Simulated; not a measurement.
Runs of the program on YbP. It takes space group Fm-3m (No. 225, cubic). The conventional cell has a = 5.551 Å, b = 5.551 Å, c = 5.551 Å, α = 90.00°, β = 90.00°, γ = 90.00°. Yb (site symmetry m-3m) is surrounded by 6 P at 2.78 Å. P (site symmetry m-3m) has 6 Yb at 2.78 Å as nearest neighbours.

| task | level | U | cell | k mesh | hubbard projectors | double counting | mesh quality | gap on the mesh (eV) | pressure (GPa) | moment (μB) | relaxed volume (Å³/atom) |
| --- | --- | --- | --- | --- | --- | --- | --- | --- | --- | --- | --- |
| relaxation of cell and atoms | BLYP+D4 | - | relaxed | 8 × 8 × 8 | - | - | not flagged | none | 0.0 | 0.00 | (b) |
| relaxation of cell and atoms | PBEsol0 | - | relaxed | 4 × 4 × 4 | - | - | coarse | none | - | 0.16 | (c) |
| projected density of states | PBEsol+U | Yb f U = 1 eV | as given | 8 × 8 × 8 | ortho-atomic (the default) | fll (the default) | not flagged | none | -0.8 | 0.00 | - |
| relaxation of cell and atoms | B3LYP | - | relaxed | 4 × 4 × 4 | - | - | coarse | none | - | 0.16 | (a) |
| relaxation of cell and atoms | LDA | - | relaxed | 8 × 8 × 8 | - | - | not flagged | - | 0.0 | 0.00 | 20.26 |
| projected density of states | PBEsol+U | Yb f U = 5 eV | as given | 8 × 8 × 8 | ortho-atomic (the default) | fll (the default) | not flagged | none | 1.5 | 0.00 | - |
| relaxation of cell and atoms | HSE03 | - | relaxed | 4 × 4 × 4 | - | - | coarse | none | - | 0.15 | 23.11 |
| projected density of states | PBEsol+U | Yb f U = 6 eV | as given | 8 × 8 × 8 | ortho-atomic (the default) | fll (the default) | not flagged | none | 2.0 | 0.00 | - |

Alike in all rows: potentials or basis built-in PAW; spin collinear, ferromagnetic start; cutoff (eV) 420; smearing fermi-dirac 0.05 eV.

Task: Fill in the values left out.

Result: (a) 24.00; (b) 21.87; (c) 22.19.

Caveats: some runs use coarse meshes; spin-orbit coupling is left out, which moves the levels of the heavy elements; the PAW data sets come from PBE, with cores solved anew for the run's functional, which leaves a small shift of forces and pressure; the magnetic or orbital state may not be the lowest (some runs); the plane-wave basis is chosen anew once the cell has moved, so the energies of steps on either side of that aren't comparable (some runs); the density of states is complete only up to the lowest level of the last band computed (some runs); the potentials were made for another functional, which shifts forces and pressure (some runs); without U or exact exchange the f levels are misplaced, which can close gaps and shift moments and volumes (some runs).

A k mesh can miss the band edges, and the runs leave out spin-orbit coupling on Yb.

A gap of «none» marks a metal or a gap under the smearing width.

Not every run made on this cell is shown here.

Timing: 8 timed runs behind this (inputs of 2 atoms) needed 7.5 s to 2.4 min of wall time each (median 32 s), on 2 threads of various Arm Neoverse and Intel Xeon processors. Among them: BLYP+D4 cell relaxation, 7.5 s; LDA cell relaxation, 11 s; PBEsol0 cell relaxation, 1.7 min; HSE03 cell relaxation, 1.8 min; B3LYP cell relaxation, 2.4 min. Launch command: `dft run input.yaml --threads 2 --pin off --max-ram 5632MiB --backend cpu --events-out ev --progress --plain --runs-dir out`. The times give a sense of scale, and aren't a controlled comparison. The hosts were shared, so the times are rough. The program was a development build.
